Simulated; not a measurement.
# TlCrS2: what a Hubbard U does

Aim: raise U on Cr d in TlCrS2 and follow moments, occupations and gap. Methods of the runs shown: LAPW. Companion runs by PAW are cited. Its runs: no U (LAPW); U = 2 eV on Cr d (LAPW); U = 4 eV on Cr d (LAPW).

Computed with an electronic-structure code (DFT, at the levels named in each step, unless a step's input says otherwise).

1 further run of the same task is left out (it didn't finish).

### 1 Starting point

Symmetry: R3m, No. 160, trigonal system. Conventional cell: a = 3.538 Å, b = 3.538 Å, c = 21.920 Å, α = 90.00°, β = 90.00°, γ = 120.00°. Around Cr (site symmetry 3m) lie 6 S at 2.39 Å. Tl (site symmetry 3m) is surrounded by 6 S at 3.16 Å and 6 Tl at 3.54 Å. S (site symmetry 3m) is surrounded by 3 Cr at 2.39 Å and 3 Tl at 3.16 Å.

As a file:

```cif
data_structure
_symmetry_space_group_name_H-M 'R3m:H'
_symmetry_Int_Tables_number 160
_cell_length_a 3.5380
_cell_length_b 3.5380
_cell_length_c 21.9200
_cell_angle_alpha 90.000
_cell_angle_beta 90.000
_cell_angle_gamma 120.000
_cell_volume 237.62
loop_
_atom_site_label
_atom_site_type_symbol
_atom_site_symmetry_multiplicity
_atom_site_Wyckoff_symbol
_atom_site_fract_x
_atom_site_fract_y
_atom_site_fract_z
_atom_site_occupancy
Cr1 Cr 3 a 0.00000 0.00000 0.00000 1
Tl1 Tl 3 a 0.66667 0.33333 0.16663 1
S1 S 3 a 0.33333 0.66667 0.27667 1
S2 S 3 a 0.33333 0.66667 0.05667 1
```

The file gives the conventional cell by its symmetry; the runs use the cell typed in the input.

Atoms are numbered in the order of the input: Cr1, Tl2, S3, S4.

### 2 No U, LAPW

input.yaml

```yaml
crystal:
  lattice:
    - [1.769, 1.0213326262, 7.3066666667]
    - [-1.769, 1.0213326262, 7.3066666667]
    - [0.0, -2.0426652524, 7.3066666667]
  atoms:
    - { symbol: Cr, position: [0.0, 0.0, 0.0], spin: 3.0 }
    - { symbol: Tl, position: [0.1667, 0.1667, 0.1667] }
    - { symbol: S, position: [0.39, 0.39, 0.39] }
    - { symbol: S, position: [0.61, 0.61, 0.61] }
magnetization:
  spin_polarized: true
kpoints:
  mp_grid: { grid: [11, 11, 11] }
scf:
  occupations: { method: fermi_dirac, width: 0.05 }
hamiltonian:
  xc: pbe
  pseudopotentials: { kind: all_electron, lapw: { basis_error: 0.001 } }
output:
  forces: true
  stress: true
  eigenvalues: true
  hubbard: { sites: [{ species: Cr, l: d }] }
  populations: true
```

Command:

```sh
> dft run input.yaml --threads 2 --pin off --max-ram 6144MiB --backend cpu --events-out ev --progress --plain --runs-dir out
```

The log of the run:

```text
Cr: projections on atomic orbitals take those of the free atom 1s2 2s2 2p6 3s2 3p6 3d5 4s1, of charge +0.00 (hamiltonian.pseudopotentials.projection_atoms)
Tl: projections on atomic orbitals take those of the free atom 1s2 2s2 2p6 3s2 3p6 3d10 4s2 4p6 4d10 4f14 5s2 5p6 5d10 6s2 6p1, of charge +0.00 (hamiltonian.pseudopotentials.projection_atoms)
S: projections on atomic orbitals take those of the free atom 1s2 2s2 2p6 3s2 3p4, of charge +0.00 (hamiltonian.pseudopotentials.projection_atoms)
LAPW: plane waves up to 8.277 Å⁻¹, error target 1.0e-3 eV per atom; small_component_spin mean_spin; S in spheres of 1.069 Å, 14 of its electrons in bands, Dirac shells []; Cr in spheres of 1.322 Å, 14 of its electrons in bands, Dirac shells []; Tl in spheres of 1.415 Å, 45 of its electrons in bands, Dirac shells []
Engine: dft
Pseudopotentials: kind: all_electron
Pseudopotential: Cr, LAPW, valence charge 14, Koelling and Harmon's equation, gaussian nucleus
Pseudopotential: Tl, LAPW, valence charge 45, Koelling and Harmon's equation, gaussian nucleus
Pseudopotential: S, LAPW, valence charge 14, Koelling and Harmon's equation, gaussian nucleus
Functional definition: PBE
  parameter kappa = 0.804
  parameter beta = 0.06672455060314922
  exchange = pbe_x(kappa = kappa, mu = beta*pi^2/3)
  correlation = pbe_c(beta = beta)
Crystal: 4 atoms, lattice volume = 79.207 Å³
Basis set: ecut = 261.0410484905562 eV, 739 PW (Γ), FFT grids on a1−a3, a2−a3, a3, exchange–correlation at level 2
Bands: 54, of which v1, the nominal top of the filled ones, is band 44 counted from 1 (43 counted from 0)
Symmetry: 6 space group operations
Space group: R3m (ITA 160), of the structure as read, at distance tolerance 4.3e-5 Å
Magnetic group: BNS 160.65 (UNI 1295), of the structure as read, at distance tolerance 4.3e-5 Å
k-points: 146 of 1331 (time reversal used)
Non-local potential: Cr, projectors of the file, none
Non-local potential: Tl, projectors of the file, none
Non-local potential: S, projectors of the file, none
Initial density: superposition of atomic densities (chi_scale 0.1, normalization cell, long waves 32 % of neutral atoms (reshape's long-wave potential 1.32 eV rms, cloud 2.50 Å wide))
Starting moments: Σ|m| = 3 μB on 1 of 4 sites
Initial wavefunctions: plane waves of lowest kinetic energy (no species holds an atomic orbital)
Functional: x = pbe(κ = 0.804, μ = 0.2195149727645171), c = pbe(β = 0.06672455060314922)
iter 1 solved again at ethr=3.72e-3 eV; its pass at ethr=1.00e-1 eV (dr2=3.23e0 eV) is discarded
SCF iter   1: F=—  HF=-601099.703783 eV  |F-HF|=—  |Δ(HF+E_count)|=         —  Δρ=2.50e-2 (↑1.90e-2 ↓2.50e-2)  dr2=3.24e0  dr2_m=1.85e-2  M=2.990 μB ∫|m|=3.132 μB  β_m=0.30  ethr=3.72e-3  ⟨swp⟩=2.0  Hψ=97461  notcnv=0
Mixer restart at iter 1: flushing history
preconditioner: auto → Kerker (q_TF=auto, 2.771 Å⁻¹)  [metal: Δε(μ)=0.084 eV  Ē_g=11.884 eV  σ=0.050 eV  W_gap=0.39  n_scr=30 (ndim 8)  ℏωp=23.2 eV  f_vac=0.028  D(μ)=0.16/eV (n_scr^D=0)]
spin=Collinear: Kerker preconditioning applied to the charge; magnetization (m = ρ↑ − ρ↓) channel mixes plain (no charge-response kernel on spin).
SCF iter   2: F=—  HF=-601099.914523 eV  |F-HF|=—  |Δ(HF+E_count)|=   2.11e-1  Δρ=1.62e-2 (↑1.13e-2 ↓1.62e-2)  dr2=2.13e0  dr2_m=2.34e-2  M=2.998 μB ∫|m|=3.228 μB  β_m=0.35  ethr=3.72e-3  ⟨swp⟩=2.1  Hψ=45270  notcnv=0  defer=1
preconditioner: auto → Resta (q_TF=auto, 2.771 Å⁻¹)  ε∞=4.9  [insulator: Δε(μ)=0.263 eV  Ē_g=11.773 eV  σ=0.050 eV  W_gap=0.86  n_scr=30 (ndim 8)  ℏωp=23.2 eV  f_vac=0.029  D(μ)=0.04/eV (n_scr^D=0)  ε∞_Penn≈4.9]
spin=Collinear: Resta preconditioning applied to the charge; magnetization (m = ρ↑ − ρ↓) channel mixes plain (no charge-response kernel on spin).
SCF iter   3: F=—  HF=-601099.707418 eV  |F-HF|=—  |Δ(HF+E_count)|=   2.07e-1  Δρ=1.10e-2 (↑7.55e-3 ↓1.10e-2)  dr2=8.84e-1  dr2_m=9.65e-3  M=2.996 μB ∫|m|=3.233 μB  β_m=0.63  ethr=2.44e-3  ⟨swp⟩=2.1  Hψ=42492  notcnv=0
iter 4 solved again at ethr=2.13e-5 eV; its pass at ethr=1.02e-3 eV (dr2=1.85e-2 eV) is discarded
SCF iter   4: F=—  HF=-601099.650509 eV  |F-HF|=—  |Δ(HF+E_count)|=   5.69e-2  Δρ=1.99e-3 (↑1.88e-3 ↓1.99e-3)  dr2=1.85e-2  dr2_m=1.04e-4  M=2.978 μB ∫|m|=3.244 μB  β_m=0.76  ethr=2.13e-5  ⟨swp⟩=2.0  Hψ=78314  notcnv=0
SCF iter   5: F=—  HF=-601099.662373 eV  |F-HF|=—  |Δ(HF+E_count)|=         —  Δρ=8.60e-4 (↑8.60e-4 ↓7.89e-4)  dr2=3.62e-3  dr2_m=9.56e-6  M=2.977 μB ∫|m|=3.243 μB  β_m=0.68  ethr=2.13e-5  ⟨swp⟩=2.3  Hψ=44452  notcnv=0
the basis was enlarged: its passes take 1.8 MiB over the memory plan, 2 of 2 planned eigensolver slots
SCF iter   6: F=—  HF=-601099.660270 eV  |F-HF|=—  |Δ(HF+E_count)|=   2.10e-3  Δρ=4.17e-4 (↑4.17e-4 ↓4.05e-4)  dr2=1.25e-3  dr2_m=1.75e-6  M=2.979 μB ∫|m|=3.245 μB  β_m=0.71  ethr=4.16e-6  ⟨swp⟩=2.0  Hψ=43735  notcnv=0
SCF iter   7: F=—  HF=-601099.660258 eV  |F-HF|=—  |Δ(HF+E_count)|=   1.26e-5  Δρ=1.59e-4 (↑1.41e-4 ↓1.59e-4)  dr2=7.28e-5  dr2_m=8.58e-7  M=2.979 μB ∫|m|=3.244 μB  β_m=0.84  ethr=1.43e-6  ⟨swp⟩=2.8  Hψ=44056  notcnv=0
SCF iter   8: F=—  HF=-601099.660325 eV  |F-HF|=—  |Δ(HF+E_count)|=   6.69e-5  Δρ=3.88e-5 (↑3.88e-5 ↓3.54e-5)  dr2=7.10e-6  dr2_m=2.93e-8  M=2.979 μB ∫|m|=3.243 μB  β_m=0.84  ethr=8.37e-8  ⟨swp⟩=3.0  Hψ=46182  notcnv=0
SCF iter   9: F=—  HF=-601099.660326 eV  |F-HF|=—  |Δ(HF+E_count)|=   1.24e-6  Δρ=1.55e-5 (↑1.55e-5 ↓1.54e-5)  dr2=1.23e-6  dr2_m=1.31e-9  M=2.979 μB ∫|m|=3.243 μB  β_m=0.91  ethr=8.16e-9  ⟨swp⟩=3.0  Hψ=44347  notcnv=0
SCF iter  10: F=—  HF=-601099.660327 eV  |F-HF|=—  |Δ(HF+E_count)|=   7.64e-7  Δρ=9.11e-6 (↑9.11e-6 ↓6.87e-6)  dr2=3.39e-7  dr2_m=4.96e-9  M=2.979 μB ∫|m|=3.243 μB  β_m=0.79  ethr=1.42e-9  ⟨swp⟩=3.0  Hψ=45149  notcnv=0
SCF iter  11: F=—  HF=-601099.660327 eV  |F-HF|=—  |Δ(HF+E_count)|=   8.75e-8  Δρ=3.07e-6 (↑3.07e-6 ↓2.53e-6)  dr2=4.15e-8  dr2_m=2.81e-10  M=2.979 μB ∫|m|=3.243 μB  β_m=0.90  ethr=3.89e-10  ⟨swp⟩=3.0  Hψ=44355  notcnv=0
SCF iter  12: F=-601099.660327 eV  HF=-601099.660327 eV  |F-HF|=3.49e-10  |Δ(HF+E_count)|=   7.92e-9  Δρ=6.78e-7 (↑6.71e-7 ↓6.78e-7)  dr2=2.48e-9  dr2_m=5.09e-12  M=2.979 μB ∫|m|=3.243 μB  ethr=4.77e-11  ⟨swp⟩=3.0  Hψ=44627  notcnv=0
SCF 1 converged in 12 iterations: F = -601099.660327 eV  dr2 = 2.48e-9
SCF converged after 12 iterations
Magnetization: 2.9786 μB (44.9893 up, 42.0107 down)
Absolute magnetization: 3.2426 μB (∫|ρ↑−ρ↓|)
Spin contamination: 0.0635 ħ² per cell (⟨S²⟩ above its minimum at these occupations)
Per-site moments (μB) at R_I (Å): [(2.876512373790689, 1.3219905859673684), (0.013794676507217218, 1.4152799620575864), (-0.041997016050083325, 1.0686947510873024), (-0.03280995106193352, 1.0686947510873024)]
Free energy (F): -601099.660327 eV
Harris-Foulkes:  -601099.660327 eV  (|F-HF|=3.49e-10)
Internal energy: -601099.654973 eV  (E = F + TS)
E sigma→0 (E₀):  -601099.657650 eV
Entropy (-TS):   -0.005353 eV (-1.338 meV/atom)
Fermi energy:    12.405338 eV
--- Per-component energies (eV) ---
  E_band       = -8105.068011
  E_kinetic    = 683301.286897
  E_xc         = -13083.819724
  E_electrostatic = -1271317.122147  (all electrons and nuclei)
  E_smearing   = -0.005353  (= −TS)
  E_closure    = 0.000000  (closes the sum)
  E_atoms      = -601077.409971  (free atoms, spherical and without spin; not in F)
  Σ components = -601099.660327   (vs F -601099.660327, Δ=0.00e0)
  Basis errors (estimates in eV, not in F): energy 4.9e-4 per atom: plane waves 4.5e-4 (2.5e-4 summed), levels above the bands 2.9e-80, relativity 3.8e-8, radial functions 4.3e-5, core shells 1.2e-8; eigenvalues (radial functions only) 4.1e-6; not estimated: angular momenta, meshes, grids; target (lapw.basis_error) 1.0e-3; muffin-tin radii S 1.069 Å, Cr 1.322 Å, Tl 1.415 Å
--- Forces (eV/Å), atoms counted from 1 ---
  atom   1  Cr     0.00000000    -0.00000000    -0.07791505
  atom   2  Tl     0.00000000    -0.00000000    -0.01278368
  atom   3  S      0.00000000    -0.00000000     0.33554536
  atom   4  S      0.00000000    -0.00000000    -0.24482610
  max |Σ_I F_I| component: 2.05e-5 eV/Å
--- Stress (GPa, compression-positive) ---
        4.156324       0.000000       0.000000
        0.000000       4.156324       0.000000
        0.000000       0.000000       4.203485
  P = ⅓ Tr σ = 4.1720 GPa (41.720 kbar)
--- Band table (eV; the first three rows and the last of 292) ---
  k-point 0 ↑: bands = ["-358.1382", "-358.1382", "-358.1300", "-358.1299", "-358.1299", "-193.1462", "-193.1162", "-137.9232", "-137.9125", "-137.9125", "-137.8926", "-137.8831", "-137.8831", "-114.4212", "-97.7294", "-97.7294", "-97.7206", "-97.7206", "-97.7177", "-97.7177", "-97.7171", "-60.5235", "-59.6865", "-59.6865", "-59.6161", "-31.8823", "-31.8554", "-31.8554", "-1.9922", "-0.3251", "0.6130", "0.6181", "0.6181", "0.9321", "0.9321", "3.9058", "8.4062", "8.4062", "8.7220", "9.8330", "10.7715", "10.7715", "11.5190", "11.5190", "11.9225", "14.5916", "14.5916", "16.9583", "17.7278", "19.2012", "19.9317", "19.9317", "20.4783", "20.4783"]
  k-point 1 ↑: bands = ["-358.1382", "-358.1382", "-358.1300", "-358.1299", "-358.1299", "-193.1462", "-193.1162", "-137.9232", "-137.9125", "-137.9125", "-137.8926", "-137.8831", "-137.8831", "-114.4212", "-97.7294", "-97.7294", "-97.7206", "-97.7206", "-97.7177", "-97.7177", "-97.7171", "-60.5234", "-59.6868", "-59.6866", "-59.6161", "-31.8820", "-31.8574", "-31.8559", "-1.9026", "-0.3152", "0.6024", "0.6471", "0.6480", "0.9273", "0.9332", "4.0351", "8.1220", "8.4499", "8.7320", "10.1934", "10.3982", "10.5426", "11.1926", "11.6635", "12.2653", "14.1069", "14.5084", "17.2718", "17.9172", "18.9928", "19.5372", "19.7930", "20.0207", "20.7066"]
  k-point 2 ↑: bands = ["-358.1382", "-358.1382", "-358.1300", "-358.1299", "-358.1299", "-193.1462", "-193.1162", "-137.9232", "-137.9125", "-137.9125", "-137.8926", "-137.8831", "-137.8831", "-114.4212", "-97.7294", "-97.7294", "-97.7206", "-97.7206", "-97.7177", "-97.7177", "-97.7171", "-60.5230", "-59.6876", "-59.6868", "-59.6160", "-31.8812", "-31.8628", "-31.8572", "-1.6461", "-0.2902", "0.5641", "0.7260", "0.7345", "0.9147", "0.9360", "4.4236", "7.6449", "8.5666", "8.6504", "9.6083", "10.1608", "10.7926", "11.0247", "11.7883", "12.3793", "13.4064", "14.3462", "16.9136", "17.2707", "18.4741", "19.3219", "19.8641", "20.2267", "21.3875"]
  k-point 145 ↓: bands = ["-358.1379", "-358.1379", "-358.1296", "-358.1296", "-358.1295", "-193.1579", "-193.1259", "-137.9387", "-137.9301", "-137.9301", "-137.9021", "-137.8995", "-137.8995", "-114.4204", "-97.7290", "-97.7290", "-97.7202", "-97.7202", "-97.7172", "-97.7172", "-97.7166", "-59.6858", "-59.6855", "-59.6160", "-57.6235", "-29.0288", "-29.0015", "-28.9996", "-1.7413", "-0.5536", "0.6109", "0.6540", "0.6637", "0.9193", "0.9307", "4.8625", "7.1413", "9.0080", "9.1134", "10.9374", "11.3153", "12.2307", "13.5399", "13.6748", "14.2216", "15.3370", "15.5087", "16.2091", "17.9461", "19.0874", "19.7789", "21.0218", "21.5641", "21.5669"]
--- Löwdin populations: 4 sites ---
  site symbol       q [e]    m [muB]
     0     Cr     23.3173     3.0088
     1     Tl     80.8389     0.0395
     2      S     16.3381    -0.0603
     3      S     16.3464    -0.0474
  spilling = 0.001163 (of n_electrons = 137.000000)
--- Occupation matrices: 1 shell (Löwdin-built; ε = 2.00e-2, provisional) ---
  Cr0 d_3D: site group C3v (3m)
  Cr0 d_3D up     Tr n = 3.8868  λ = 0.492 0.492 0.967 0.968 0.968  [2× xz 0.34 (Eg 1.00) E(1.00) | 3× z2 0.33 (T2g 1.00) E(0.67)]
  Cr0 d_3D dn     Tr n = 0.9322  λ = 0.095 0.102 0.102 0.316 0.316  [3× z2 0.33 (T2g 1.00) E(0.67) | 2× xz 0.32 (Eg 1.00) E(1.00)]
  Tr n, λ and their labels are of the run-group-symmetrised matrices; stabiliser: 6 of 12 elements of G0×{1,Θ} (closed), max defect 1.2e-15 at τ = 4.2e-3
```

Run time: 5.6 min. Hardware: 2 threads of Arm Neoverse V1, shared host; peak memory 1.7 GiB.

Result: total moment 2.98 μB; site moments Cr1 2.88, Tl2 0.01, S3 -0.04, S4 -0.03 μB; pressure 4.17 GPa; no gap.

(Part 1 of 3 ends here.)
